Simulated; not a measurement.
## Structure relaxation of Al₂ZnSe₄

Theory: DFT PBE, scalar-relativistic, plane waves, PAW. Cutoff 420 eV, Γ-centred k mesh, Gaussian smearing, no spin polarisation in the final step.

A relaxed cell is given with its space group left out.

```xyz
7
Lattice="-2.8130 2.8130 5.4941 2.8130 -2.8130 5.4941 2.8130 2.8130 -5.4941" Properties=species:S:1:pos:R:3 pbc="T T T"
Al    0.0000    2.8130    2.7471
Al    0.0000    0.0000    5.4941
Zn    0.0000    0.0000    0.0000
Se    1.4781    1.3966    1.4499
Se    1.3966    4.1479   -1.4499
Se    1.3349    1.4164    6.9440
Se    1.4164   -1.3349    4.0442
```

Formation energies are uncorrected and refer to the elements' standard structures at the same level.

(1) What space group does it have?

(2) What is its formation energy per atom?

(3) Is it a metal?

Results:

(1) I-4 (No. 82). Conventional cell: a = 5.626 Å, c = 10.988 Å. Around Al on Wyckoff site c (1 atom of the primitive cell) lie 4 Se at 2.42 Å; around Al on Wyckoff site b (1 atom of the primitive cell) lie 4 Se at 2.43 Å; around Zn lie 4 Se at 2.50 Å; around Se lie 2 Al at 2.42–2.43 Å and 1 Zn at 2.50 Å.

(2) -0.834 eV/atom.

(3) No, the gap on the 8×8×8 mesh is 2.15 eV.

The final run used a 8×8×8 mesh on its 7-atom cell and 0.02 eV smearing.

Cost: 2 runs of about 5.1 core-minutes in all, on Arm Neoverse V2 (shared hosts).